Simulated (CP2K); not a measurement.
# K2S (Fm-3m) in CP2K: notebook

One crystal, K2S, is run at these levels: TB-mBJ, PBEsol; tasks: band structure, single point, equation of state.

Everything below comes from runs of CP2K 2026.2. Logs are shortened: lines on timing, memory, paths and dates and some standing lists are left out, and cuts for length are marked.

## Step 1: The crystal as given

It takes space group Fm-3m (No. 225, cubic). Conventional cell: a = 7.414 Å, b = 7.414 Å, c = 7.414 Å, α = 90.00°, β = 90.00°, γ = 90.00°. K (site symmetry -43m) is surrounded by 4 S at 3.21 Å. S (site symmetry m-3m) is surrounded by 8 K at 3.21 Å.

The cell is a database's computed one.

## Step 2: Band structure, TB-mBJ

k2s_bands.inp

```
&GLOBAL
  PROJECT k2s_bands
  RUN_TYPE ENERGY
  PRINT_LEVEL LOW
&END GLOBAL
&FORCE_EVAL
  METHOD QS
  &DFT
    BASIS_SET_FILE_NAME BASIS_MOLOPT_UZH
    POTENTIAL_FILE_NAME POTENTIAL_UZH
    &MGRID
      CUTOFF 675
      REL_CUTOFF 60
      NGRIDS 4
    &END MGRID
    &QS
      METHOD GPW
      EPS_DEFAULT 1.0E-10
    &END QS
    &KPOINTS
      SCHEME MONKHORST-PACK 6 6 6
      GAMMA_CENTERED T
      SYMMETRY T
      SYMMETRY_BACKEND SPGLIB
    &END KPOINTS
    &SCF
      SCF_GUESS ATOMIC
      EPS_SCF 1.0E-6
      MAX_SCF 100
      ADDED_MOS 12
      CHOLESKY OFF
      EPS_EIGVAL 1.0E-7
      &DIAGONALIZATION ON
        ALGORITHM STANDARD
      &END DIAGONALIZATION
      &MIXING ON
        METHOD BROYDEN_MIXING
        ALPHA 0.4
        BETA 1.5
        NBUFFER 8
      &END MIXING
      &SMEAR ON
        METHOD FERMI_DIRAC
        ELECTRONIC_TEMPERATURE [K] 1160.452
      &END SMEAR
    &END SCF
    &XC
      &XC_FUNCTIONAL
        &MGGA_X_TB09
        &END MGGA_X_TB09
        &LDA_C_PW
        &END LDA_C_PW
      &END XC_FUNCTIONAL
    &END XC
    &PRINT
      &KPOINTS ON
      &END KPOINTS
      &MULLIKEN ON
      &END MULLIKEN
      &MO ON
        ENERGIES T
        OCCUPATION_NUMBERS T
        &EACH
          QS_SCF 0
        &END EACH
        ADD_LAST NUMERIC
      &END MO
      &LOWDIN ON
      &END LOWDIN
      &HIRSHFELD ON
        SHAPE_FUNCTION DENSITY
      &END HIRSHFELD
      &BAND_STRUCTURE
        FILE_NAME bands.bs
        ADDED_MOS 4
        &KPOINT_SET
          UNITS B_VECTOR
          NPOINTS 8
          SPECIAL_POINT GAMMA 0.00000000 0.00000000 0.00000000
          SPECIAL_POINT X 0.50000000 0.00000000 0.50000000
          SPECIAL_POINT W 0.50000000 0.25000000 0.75000000
          SPECIAL_POINT K 0.37500000 0.37500000 0.75000000
          SPECIAL_POINT GAMMA 0.00000000 0.00000000 0.00000000
          SPECIAL_POINT L 0.50000000 0.50000000 0.50000000
          SPECIAL_POINT U 0.62500000 0.25000000 0.62500000
          SPECIAL_POINT W 0.50000000 0.25000000 0.75000000
          SPECIAL_POINT L 0.50000000 0.50000000 0.50000000
          SPECIAL_POINT K 0.37500000 0.37500000 0.75000000
        &END KPOINT_SET
        &KPOINT_SET
          UNITS B_VECTOR
          NPOINTS 8
          SPECIAL_POINT U 0.62500000 0.25000000 0.62500000
          SPECIAL_POINT X 0.50000000 0.00000000 0.50000000
        &END KPOINT_SET
      &END BAND_STRUCTURE
    &END PRINT
  &END DFT
  &SUBSYS
    &CELL
      A 5.2424040611 0.0000000000 0.0000000000
      B 2.6212020305 4.5400550938 0.0000000000
      C 2.6212020305 1.5133516979 4.2804049917
      PERIODIC XYZ
    &END CELL
    &COORD
      SCALED
      K   0.2500000000 0.2500000000 0.2500000000
      K   0.7500000000 0.7500000000 0.7500000000
      S   0.0000000000 0.0000000000 0.0000000000
    &END COORD
    &KIND K
      BASIS_SET TZVP-MOLOPT-PBE-GTH-q9
      POTENTIAL GTH-PBE-q9
    &END KIND
    &KIND S
      BASIS_SET TZVP-MOLOPT-PBE-GTH-q6
      POTENTIAL GTH-PBE-q6
    &END KIND
    &PRINT
      &ATOMIC_COORDINATES ON
      &END ATOMIC_COORDINATES
      &CELL ON
      &END CELL
    &END PRINT
  &END SUBSYS
  &PRINT
    &FORCES ON
    &END FORCES
  &END PRINT
&END FORCE_EVAL
```

Potentials or basis: POTENTIAL_UZH K GTH-PBE-q9, S GTH-PBE-q6; TZVP-MOLOPT-PBE-GTH basis.

The run is started by

```
$ OMP_NUM_THREADS=1 cp2k.psmp -i k2s_bands.inp -o k2s_bands.out
```

k2s_bands.out:

```text

 CP2K| version string:                                       CP2K version 2026.2
 CP2K| Input file name                                             k2s_bands.inp

 GLOBAL| Force Environment number                                              1
 GLOBAL| Basis set file name                                    BASIS_MOLOPT_UZH
 GLOBAL| Potential file name                                       POTENTIAL_UZH
 GLOBAL| MM Potential file name                                     MM_POTENTIAL
 GLOBAL| Coordinate file name                                      __STD_INPUT__
 GLOBAL| Method name                                                        CP2K
 GLOBAL| Project name                                                  k2s_bands
 GLOBAL| Run type                                                         ENERGY
 GLOBAL| FFT library                                                       FFTW3
 GLOBAL| Diagonalization library                                       ScaLAPACK
[... 5 lines left out ...]
 GLOBAL| Total number of message passing processes                             1
 GLOBAL| Number of threads for this process                                    1
 GLOBAL| CPU model name                                 Intel(R) Xeon(R) 6975P-C

 CELL| Volume [angstrom^3]:                                           101.877077
 CELL| Vector a [angstrom]:       5.242     0.000     0.000   |a| =     5.242404
 CELL| Vector b [angstrom]:       2.621     4.540     0.000   |b| =     5.242404
 CELL| Vector c [angstrom]:       2.621     1.513     4.280   |c| =     5.242404
 CELL| Angle (b,c), alpha [degree]:                                    60.000000
 CELL| Angle (a,c), beta  [degree]:                                    60.000000
 CELL| Angle (a,b), gamma [degree]:                                    60.000000
 CELL| Numerically orthorhombic:                                              NO
 CELL| Periodicity                                                           XYZ

 CELL_REF| Volume [angstrom^3]:                                       101.877077
 CELL_REF| Vector a [angstrom     5.242     0.000     0.000   |a| =     5.242404
 CELL_REF| Vector b [angstrom     2.621     4.540     0.000   |b| =     5.242404
 CELL_REF| Vector c [angstrom     2.621     1.513     4.280   |c| =     5.242404
 CELL_REF| Angle (b,c), alpha [degree]:                                60.000000
 CELL_REF| Angle (a,c), beta  [degree]:                                60.000000
 CELL_REF| Angle (a,b), gamma [degree]:                                60.000000
 CELL_REF| Numerically orthorhombic:                                          NO
 CELL_REF| Periodicity                                                       XYZ
[... 9 lines left out ...]
 TOTAL NUMBERS AND MAXIMUM NUMBERS

  Total number of            - Atomic kinds:                                   2
                             - Atoms:                                          3
                             - Shell sets:                                     3
                             - Shells:                                        23
                             - Primitive Cartesian functions:                 16
                             - Cartesian basis functions:                     56
                             - Spherical basis functions:                     53

  Maximum angular momentum of- Orbital basis functions:                        2
                             - Local part of the GTH pseudopotential:          2
                             - Non-local part of the GTH pseudopotential:      3

 MODULE QUICKSTEP: ATOMIC COORDINATES IN ANGSTROM

   Atom Kind Element         X             Y             Z       Z(eff)     Mass
      1    1 K    19      2.621202      1.513352      1.070101   9.0000  39.0983
      2    1 K    19      7.863606      4.540055      3.210304   9.0000  39.0983
      3    2 S    16      0.000000      0.000000      0.000000   6.0000  32.0650

 SCF PARAMETERS         Density guess:                                    ATOMIC
                        --------------------------------------------------------
                        max_scf:                                             100
[... 7 lines left out ...]
                        --------------------------------------------------------
                        level_shift [a.u.]:                             0.000000
                        added MOs                                        12    0
                        --------------------------------------------------------
                        Mixing method:                            BROYDEN_MIXING
                                                charge density mixing in g-space
                        --------------------------------------------------------
                        Smear method:                                FERMI_DIRAC
                        Electronic temperature [K]:                       1160.5
                        Electronic temperature [a.u.]:                  3.67E-03
[... 40 lines left out ...]

 Number of orbital functions:                                                 53
 Number of independent orbital functions:                                     53

 SCF WAVEFUNCTION OPTIMIZATION

  Step     Update method      Time    Convergence         Total energy    Change
  ------------------------------------------------------------------------------
     1 NoMix/Diag. 0.40E+00    4.5     0.56585967       -57.3752471017 -5.74E+01
     2 Broy./Diag. 0.40E+00    7.1     0.06604903       -57.1448531685  2.30E-01
     3 Broy./Diag. 0.40E+00    7.4     0.09273476       -56.9461055000  1.99E-01
     4 Broy./Diag. 0.40E+00    7.3     0.02558184       -57.1748419146 -2.29E-01
     5 Broy./Diag. 0.40E+00    7.3     0.09716961       -57.0805478411  9.43E-02
     6 Broy./Diag. 0.40E+00    7.5     0.08612174       -57.3339605890 -2.53E-01
     7 Broy./Diag. 0.40E+00    7.4     0.07198721       -57.0762664502  2.58E-01
     8 Broy./Diag. 0.40E+00    7.2     0.06028762       -57.2389857294 -1.63E-01
     9 Broy./Diag. 0.40E+00    7.1     0.03147800       -57.1022585787  1.37E-01
    10 Broy./Diag. 0.40E+00    7.8     0.01226201       -57.2036715640 -1.01E-01
    11 Broy./Diag. 0.40E+00    7.9     0.00730396       -57.1609319940  4.27E-02
    12 Broy./Diag. 0.40E+00    7.7     0.00472258       -57.1828238691 -2.19E-02
    13 Broy./Diag. 0.40E+00    7.0     0.00288822       -57.1735395748  9.28E-03
    14 Broy./Diag. 0.40E+00    7.6     0.00156212       -57.1798152826 -6.28E-03
    15 Broy./Diag. 0.40E+00    7.2     0.00059154       -57.1759182376  3.90E-03
    16 Broy./Diag. 0.40E+00    7.0     0.00055609       -57.1768452137 -9.27E-04
    17 Broy./Diag. 0.40E+00    7.3     0.00020502       -57.1756313432  1.21E-03
    18 Broy./Diag. 0.40E+00    7.2     0.00015260       -57.1759707159 -3.39E-04
    19 Broy./Diag. 0.40E+00    7.4     0.00003346       -57.1755638906  4.07E-04
    20 Broy./Diag. 0.40E+00    7.5     0.00002117       -57.1756045635 -4.07E-05
    21 Broy./Diag. 0.40E+00    7.1     0.00000521       -57.1755264876  7.81E-05
    22 Broy./Diag. 0.40E+00    7.3     0.00000178       -57.1755156522  1.08E-05
    23 Broy./Diag. 0.40E+00    7.5     0.00000176       -57.1755095509  6.10E-06
    24 Broy./Diag. 0.40E+00    7.4     0.00000042       -57.1755042758  5.28E-06

  *** SCF run converged in    24 steps ***

  Electronic density on regular grids:        -24.0000000005       -0.0000000005
  Core density on regular grids:               23.9999999985       -0.0000000015
  Total charge density on r-space grids:       -0.0000000020
  Total charge density g-space grids:          -0.0000000020

  Overlap energy of the core charge distribution:               0.00000000000000
  Self energy of the core charge distribution:               -144.97945511106843
  Core Hamiltonian energy:                                     33.11846021994083
  Hartree energy:                                              56.00065427610971
  Exchange-correlation energy:                                 -1.31516365793662
  Electronic entropic energy:                                  -0.00000000288401
  Fermi energy:                                                 0.10119034892103

  Total energy:                                               -57.17550427583843
  Total energy (extrapolated to T->0):                        -57.17550427439642

 MO| EIGENVALUES AND OCCUPATION NUMBERS FOR K POINT 1
 MO|
 MO|  Index      Eigenvalue [a.u.]        Eigenvalue [eV]             Occupation
 MO|      1              -1.056513             -28.749182               2.000000
 MO|      2              -1.055182             -28.712951               2.000000
 MO|      3              -0.454757             -12.374565               2.000000
 MO|      4              -0.453667             -12.344898               2.000000
 MO|      5              -0.453667             -12.344898               2.000000
 MO|      6              -0.451088             -12.274742               2.000000
[... 406 lines left out ...]
 MO|     23               0.401654              10.929549               0.000000
 MO|     24               0.401654              10.929549               0.000000
 MO| Sum:                                                              24.000005
 MO| E(Fermi):            0.101190 a.u.          2.753529 eV

 [... the levels of further k-points ...]

 !-----------------------------------------------------------------------------!
                     Mulliken Population Analysis

 #  Atom  Element  Kind  Atomic population                           Net charge
       1     K        1          8.356911                              0.643089
       2     K        1          8.356921                              0.643079
       3     S        2          7.286168                             -1.286168
 # Total charge                             24.000000                 -0.000000

 !-----------------------------------------------------------------------------!

 !-----------------------------------------------------------------------------!
                           Hirshfeld Charges

  #Atom  Element  Kind  Ref Charge     Population                    Net charge
      1       K      1       9.000          8.712                         0.288
      2       K      1       9.000          8.712                         0.288
      3       S      2       6.000          6.575                        -0.575

  Total Charge                                                           -0.000
 !-----------------------------------------------------------------------------!

 LOWDIN POPULATION ANALYSIS

 #  Atom  Element  Kind  Atomic population                           Net charge
       1     K        1          8.850124                              0.149876
       2     K        1          8.850125                              0.149875
       3     S        2          6.299751                             -0.299751
 # Total charge                             24.000000                 -0.000000

 KPOINTS| Band Structure Calculation
 KPOINTS| Number of k-point sets                                               2
 KPOINTS| Number of added MOs/bands                                            4
 KPOINTS| Number of k-points in set    1                                      73
 KPOINTS| In units of b-vector [2pi/Bohr]
 KPOINTS| Special point     1       GAMMA     0.000000     0.000000     0.000000
 KPOINTS| Special point     2           X     0.500000     0.000000     0.500000
 KPOINTS| Special point     3           W     0.500000     0.250000     0.750000
 KPOINTS| Special point     4           K     0.375000     0.375000     0.750000
 KPOINTS| Special point     5       GAMMA     0.000000     0.000000     0.000000
 KPOINTS| Special point     6           L     0.500000     0.500000     0.500000
 KPOINTS| Special point     7           U     0.625000     0.250000     0.625000
 KPOINTS| Special point     8           W     0.500000     0.250000     0.750000
 KPOINTS| Special point     9           L     0.500000     0.500000     0.500000
 KPOINTS| Special point    10           K     0.375000     0.375000     0.750000
 KPOINTS| Number of k-points in set    2                                       9
 KPOINTS| In units of b-vector [2pi/Bohr]
 KPOINTS| Special point     1           U     0.625000     0.250000     0.625000
 KPOINTS| Special point     2           X     0.500000     0.000000     0.500000

 ENERGY| Total FORCE_EVAL ( QS ) energy [hartree]            -57.175504275838428
```

Run time: 3 min. Hardware: 1 thread of Intel Xeon 6975P-C (Granite Rapids), shared host; peak memory 0.61 GiB.

Results:

```yaml
Band_gap_on_the_k_mesh: 3.11 eV, indirect (least direct gap 3.30 eV)
Band_gap_along_the_path: 3.11 eV, indirect (least direct gap 3.30 eV)
Mulliken_charges: K +0.64; S -1.29 e
Hirshfeld_charges: K +0.29; S -0.57 e
```

Levels at the corners of the path, in eV from the valence-band top:
```
point  band 8  band 9  band 10  band 11  band 12  band 13  band 14  band 15  band 16  band 17
    Γ  -13.12   -9.45    -0.20    -0.20    -0.20     3.11     5.61     5.61     7.76     7.76
    X  -13.06   -9.23    -0.67     0.00     0.00     4.17     5.54     6.66     7.01     7.95
    W  -13.07   -9.23    -0.34    -0.34    -0.01     4.38     6.01     6.01     7.33     7.49
    K  -13.07   -9.24    -0.50    -0.17    -0.02     4.38     5.72     6.65     6.82     7.22
    Γ  -13.12   -9.45    -0.20    -0.20    -0.20     3.11     5.61     5.61     7.76     7.76
    L  -13.23   -9.28    -0.53    -0.08    -0.08     5.38     5.56     6.22     6.22     7.64
    U  -13.07   -9.24    -0.50    -0.17    -0.02     4.38     5.72     6.65     6.82     7.22
    W  -13.07   -9.23    -0.34    -0.34    -0.01     4.38     6.01     6.01     7.33     7.49
    L  -13.23   -9.28    -0.53    -0.08    -0.08     5.38     5.56     6.22     6.22     7.64
    K  -13.07   -9.24    -0.50    -0.17    -0.02     4.38     5.72     6.65     6.82     7.22
    U  -13.07   -9.24    -0.50    -0.17    -0.02     4.38     5.72     6.65     6.82     7.22
    X  -13.06   -9.23    -0.67     0.00     0.00     4.17     5.54     6.66     7.01     7.95
```

Caveat: Mulliken charges move with the basis; this is a model potential without an energy functional, so only levels have meaning; the potentials were made for another functional, which shifts forces and pressure; the basis of atomic orbitals isn't converged, which shifts pressures, moduli and gaps.

## Step 3: Single point, PBEsol, 33.96 Å³/atom

k2s_eos.inp

```
&GLOBAL
  PROJECT k2s_eos
  RUN_TYPE ENERGY_FORCE
  PRINT_LEVEL LOW
&END GLOBAL
&FORCE_EVAL
  METHOD QS
  STRESS_TENSOR ANALYTICAL
  &DFT
    BASIS_SET_FILE_NAME BASIS_MOLOPT_UZH
    POTENTIAL_FILE_NAME POTENTIAL_UZH
    &MGRID
      CUTOFF 450
      REL_CUTOFF 60
      NGRIDS 5
    &END MGRID
    &QS
      METHOD GPW
      EPS_DEFAULT 1.0E-10
    &END QS
    &KPOINTS
      SCHEME MONKHORST-PACK 6 6 6
      GAMMA_CENTERED T
      SYMMETRY T
      SYMMETRY_BACKEND SPGLIB
    &END KPOINTS
    &SCF
      SCF_GUESS ATOMIC
      EPS_SCF 1.0E-6
      MAX_SCF 100
      ADDED_MOS 12
      CHOLESKY OFF
      EPS_EIGVAL 1.0E-7
      &DIAGONALIZATION ON
        ALGORITHM STANDARD
      &END DIAGONALIZATION
      &MIXING ON
        METHOD BROYDEN_MIXING
        ALPHA 0.4
        BETA 1.5
        NBUFFER 8
      &END MIXING
      &SMEAR ON
        METHOD FERMI_DIRAC
        ELECTRONIC_TEMPERATURE [K] 1160.452
      &END SMEAR
    &END SCF
    &XC
      &XC_FUNCTIONAL
        &GGA_X_PBE_SOL
        &END GGA_X_PBE_SOL
        &GGA_C_PBE_SOL
        &END GGA_C_PBE_SOL
      &END XC_FUNCTIONAL
    &END XC
    &PRINT
      &KPOINTS ON
      &END KPOINTS
      &MULLIKEN ON
      &END MULLIKEN
      &MO ON
        ENERGIES T
        OCCUPATION_NUMBERS T
        &EACH
          QS_SCF 0
        &END EACH
        ADD_LAST NUMERIC
      &END MO
    &END PRINT
  &END DFT
  &SUBSYS
    &CELL
      A 5.2424040611 0.0000000000 0.0000000000
      B 2.6212020305 4.5400550938 0.0000000000
      C 2.6212020305 1.5133516979 4.2804049917
      PERIODIC XYZ
    &END CELL
    &COORD
      SCALED
      K   0.2500000000 0.2500000000 0.2500000000
      K   0.7500000000 0.7500000000 0.7500000000
      S   0.0000000000 0.0000000000 0.0000000000
    &END COORD
    &KIND K
      BASIS_SET TZVP-MOLOPT-PBE-GTH-q9
      POTENTIAL GTH-PBE-q9
    &END KIND
    &KIND S
      BASIS_SET TZVP-MOLOPT-PBE-GTH-q6
      POTENTIAL GTH-PBE-q6
    &END KIND
    &PRINT
      &ATOMIC_COORDINATES ON
      &END ATOMIC_COORDINATES
      &CELL ON
      &END CELL
    &END PRINT
  &END SUBSYS
  &PRINT
    &FORCES ON
    &END FORCES
    &STRESS_TENSOR ON
    &END STRESS_TENSOR
  &END PRINT
&END FORCE_EVAL
```

Potentials or basis: POTENTIAL_UZH K GTH-PBE-q9, S GTH-PBE-q6; TZVP-MOLOPT-PBE-GTH basis.

The run is started by

```
$ OMP_NUM_THREADS=1 cp2k.psmp -i k2s_eos.inp -o k2s_eos.out
```

Wall time 86 s (1 thread of AMD EPYC 7R43 (Zen 3), shared host); peak memory 0.48 GiB.

The run converged. Its results:

```
Free energy            : -1814.9923 eV
Pressure               : -0.4 GPa
Band gap on the k mesh : 2.25 eV, indirect (least direct gap 2.45 eV)
Mulliken charges       : K +0.50; S -0.99 e
```

Caveat: Mulliken charges move with the basis; the potentials were made for another functional, which shifts forces and pressure; the basis of atomic orbitals isn't converged, which shifts pressures, moduli and gaps.

(Continued in part 2 of 2.)
